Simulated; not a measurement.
# NbRh: energy along a strain

NbRh, P4/mmm, a = 2.842 Å, c = 3.809 Å (as given, not relaxed at this level: -0.7 GPa). The structure is a COD entry; whether it is the stable form wasn't checked. The program: PBEsol, PAW, 420 eV, Γ-centred 16×16×12 mesh on 2 atoms, Gaussian smearing 0.15 eV; no spin polarisation. Cell vectors (Å): 2.842 0.000 0.000; 0.000 2.842 0.000; 0.000 0.000 3.809. The cell is strained by x per cent times the pattern (0 0 0 1 0 0) in the order xx yy zz yz xz xy (engineering shears), with fractional coordinates held. y is the free energy over the start, V0 = 15.383 Å³/atom. Symmetry makes y even in x.

| x (%) | y (meV/atom) |
| --- | --- |
| -4.00 | ? |
| -2.00 | 2.22 |
| 0.00 | 0.00 |
| 0.50 | 0.14 |
| 1.00 | 0.55 |
| 1.50 | 1.24 |
| 2.50 | 3.47 |
| 3.00 | 5.00 |
| 3.50 | 6.82 |

**Question.** Fit y = c2 x² + c4 x⁴ to the other rows, get the stiffness along the pattern, and predict the missing energy.

**Answer.** Least squares on the rows shown. y = 0.5529 x² + 0.0003146 x⁴. The clamped-ion stiffness p·C·p = 2 × 5.529 eV × 160.2 / 15.383 Å³ = 115 GPa, which is C44 in these axes (second derivative at the start, which stands under stress). At x = -4.00 the fit asked for gives 8.93 meV/atom. The run gave 8.93 meV/atom, the same to the digits shown.

Run times: 9 of the runs behind this (PBEsol single point; inputs of 2 atoms) took 7.9 to 31 s of wall time each (median 23 s), on one thread of Arm Neoverse V1 or Intel Xeon Platinum 8488C (Sapphire Rapids). Launch command: `dft run input.yaml --threads 1 --pin off --max-ram 2560MiB --backend cpu --events-out ev --progress --plain --runs-dir out`. The hosts were shared, and the program was a development build.
